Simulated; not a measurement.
# Does relaxation matter for the field gradients of Cs3CdBr5?

Start: a structure deposited in the COD, taken as it stands.

Space group I4/mcm (No. 140); a = 9.5630, c = 15.8619 Å.

| site | Wyckoff | site symmetry | x | y | z |
| --- | --- | --- | --- | --- | --- |
| Cs1 | 4a | 422 | 0.0000 | 0.0000 | 0.2500 |
| Cs3 | 8h | m.2m | 0.1582 | 0.6582 | 0.0000 |
| Cd | 4b | -42m | 0.5000 | 0.0000 | 0.2500 |
| Br9 | 4c | 4/m.. | 0.0000 | 0.0000 | 0.0000 |
| Br11 | 16l | ..m | 0.1504 | 0.6504 | 0.3487 |

One atom of each set is listed; the run and its k-mesh use a cell of 18 atoms with edges of 10.42, 10.42, 10.42 Å.

The numbers come from a DFT calculation (PBE, plane waves and PAW, scalar-relativistic, 420 eV cutoff, Γ-centred 4×4×4 k-points, Fermi–Dirac smearing 0.02 eV).

The largest force at the start is 0.31 eV/Å. Relaxing the ions at fixed cell moves them by 0.042 Å at most (atom 17, Br) and 0.031 Å rms. End positions:

Cs1 (0.0000, 0.0000, 0.2500)
Cs3 (0.1561, 0.6561, 0.0000)
Cd (0.5000, 0.0000, 0.2500)
Br9 (0.0000, 0.0000, 0.0000)
Br11 (0.1534, 0.6534, 0.3494)

```
site  moved (Å)    first shell before                         first shell after  V_zz before (10²¹ V/m²)  η before
 Cs1      0.000  10 Br at 3.96–3.97 Å                      10 Br at 3.95–3.97 Å                    -2.05      0.00
 Cs3      0.028   8 Br at 3.53–3.80 Å  8 Br at 3.51–3.80 Å; also 1 Cs at 4.22 Å                    -6.27      0.15
  Cd      0.000        4 Br at 2.57 Å                            4 Br at 2.61 Å                    -2.02      0.00
 Br9      0.000   6 Cs at 3.60–3.97 Å                       6 Cs at 3.61–3.97 Å                     0.73      0.00
Br11      0.042        1 Cd at 2.57 Å                            1 Cd at 2.61 Å                     22.5      0.01
```

Question: How do the gradients change?

Answer: 

```csv
site,V_zz after,η after,change of V_zz
Cs1,-2.13,0.00,-0.08
Cs3,-6.35,0.17,-0.08
Cd,-1.65,0.00,+0.37
Br9,0.62,0.00,-0.11
Br11,23.4,0.00,+0.95
```

The largest change of V_zz is on Br11, from 22.5 to 23.4. In per cent, |V_zz| changes by +1 to +4 on Cs, -18 on Cd, -16 to +4 on Br (all sites that start above 0.5).

Without spin–orbit coupling (the program notes it for Cd and Cs) the gradients can shift by some per cent, and by up to a factor of two, as the program warns.

Of two timed runs behind this (inputs of 18 atoms), the shorter needed 87 s of wall time and the longer 2.4 min, on 2 threads of Intel Xeon at 2.5 GHz (Skylake/Cascade Lake). Launch command: `dft run input.yaml --threads 2 --pin off --max-ram 5120MiB --backend cpu --events-out ev --progress --plain --runs-dir out`. The hosts were shared with other jobs. The program was a development build.
